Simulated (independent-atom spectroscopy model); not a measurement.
**Electron backscattering and penetration of Ba₇Al₁₀**

Material: Ba₇Al₁₀, density 3.882 g/cm³ (from a DFT-relaxed cell). Monte Carlo simulation with 6000 electron tracks, free-atom Dirac elastic cross sections and the Joy-Luo stopping power; no straggling, secondaries or channelling.

Input settings:

```yaml
task: "sem"
elements: ["Ba", "Al"]
counts: [7, 10]
density: 3.882   # g/cm^3
beam_energy: [3, 10, 50]   # keV
tilt: 60   # deg
```

Beam tilt 60° from the normal.

```csv
beam (keV),backscatter coefficient,mean exit energy / beam energy,depth holding 99 % of tracks (nm),median deposition depth (nm),radius holding 90 % of exits (nm)
3,0.52,0.76,120,27,70
10,0.55,0.79,730,180,430
50,0.57,0.81,10000,2700,5900
```

Run: 1.8 s of CPU time on 1 thread of Intel(R) Xeon(R) Processor @ 2.60GHz (shared host), peak memory 0.87 GiB.
